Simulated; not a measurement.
# Which way does KBr + LiCl ⇌ KCl + LiBr run?

Plane-wave DFT with scalar-relativistic PAW potentials, cutoff 500 eV, Γ-centred meshes chosen by cell and gap, Gaussian smearing with energies taken to zero width. Every cell was relaxed (cell and atoms) in a run of its own, within the symmetry of its start. Functional: r2SCAN.

Total energies hold large constants for each element; a whole number of eV per atom of each element is taken off below, which cancels in a balanced reaction.

```csv
compound,lowest structure computed,structures tried,V (Å³/atom),gap on mesh (eV),"E (eV per formula unit, common shift removed)"
KBr,Fm-3m,1,36.08,5.07,-4.3133
LiCl,Fm-3m,2,16.70,7.29,-3.7931
KCl,Fm-3m,1,31.09,5.83,-4.4731
LiBr,P6_3mc,2,25.03,5.64,-3.4778
```

Task: Work out the reaction energy at 0 K.

Result: ΔE = E(KCl) + E(LiBr) − E(KBr) − E(LiCl) = 0.156 eV, or 15 kJ per mole of reaction (39 meV/atom). The left side is lower: K takes Br and Li takes Cl. Pauling's electronegativities (K 0.82, Li 0.98; Br 2.96, Cl 3.16) would pair K with Cl, the most ionic bond; the result goes the other way, so matching of sizes, lattice energies or covalent bonding outweigh it. The smaller cation ends with the smaller anion, the pairing that gives the greater sum of ionic lattice energies, which go as 1/(r₊ + r₋). All four are computed as solids; where they are solids at ordinary conditions entropy changes little. A lower structure that wasn't tried would shift the value, and mixed crystals may lie lower than either side. This functional puts LiBr lowest in P6_3mc, which isn't its usual phase at room temperature.

Time and hardware: 4 timed runs behind this (r2SCAN cell relaxation; inputs of 2 to 4 atoms) needed 4.7 to 30 s of wall time each, on 1 to 8 threads of various Arm Neoverse and Intel Xeon processors (where recorded). Launch command of the longest: `dft run input.yaml --threads 1 --pin off --max-ram 2560MiB --backend cpu --events-out ev --progress --plain --runs-dir out`. Some hosts were shared, so the times are rough. The program was a development build.
